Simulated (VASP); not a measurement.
# Compounds in the zincblende structure: optical spectrum of independent particles

PBE, independent-particle dielectric function, VASP 6.6.1. Cutoff, mesh and other numerical settings are chosen for each system.

| System | ε at zero frequency, electronic | Direct gap on the mesh (eV) |
|---|---|---|
| ZnS | 6.34 | 2.11 |
| BAs | 10.46 | 3.28 |
| AlAs | 9.99 | 2.06 |
| BeSe | 6.50 | 4.69 |
| CaSe | 4.34 | 3.24 |
| ZnSe | 8.12 | 1.29 |
| BeTe | 8.12 | 3.56 |
| CdTe | 9.06 | 0.87 |
| SnTe | 14.13 | 0.80 |
| AgI | 5.55 | 1.33 |

Limits: The pull between electron and hole is left out; the onset follows the functional's gap, which semilocal functionals make too small; spin-orbit coupling is left out, which matters most with heavy elements; the meshes are coarse for spectra: peaks stand apart that denser ones merge, and ε at zero frequency can come out too high, most of all with small gaps.

## Input for BeTe

INCAR:
```
ALGO = Normal
CSHIFT = 0.1
EDIFF = 1E-7
ENCUT = 290
GGA = PE
ISMEAR = 0
KPAR = 4
LASPH = T
LCHARG = F
LOPTICS = T
LWAVE = T
NBANDS = 20
NEDOS = 2000
PREC = Accurate
SIGMA = 0.02
```

KPOINTS:
```
k-points
0
Gamma
  8 8 8
```

POSCAR:
```
BeTe
1.0
    0.0000000000      2.7700000000      2.7700000000
    2.7700000000      0.0000000000      2.7700000000
    2.7700000000      2.7700000000      0.0000000000
Te Be
1 1
Direct
    0.7500000000      0.7500000000      0.7500000000
    0.0000000000      0.0000000000      0.0000000000
```

Commands:
```
cat potpaw_PBE.64/Te/POTCAR potpaw_PBE.64/Be/POTCAR > POTCAR
mpirun -np 4 vasp_std > vasp.out
```

Time and hardware: 10 timed runs behind this (inputs of 2 atoms) needed 4.3 to 17 s of wall time each (median 8 s), on 4 MPI ranks of various AMD EPYC and Intel Xeon processors. The hosts were shared with other jobs.
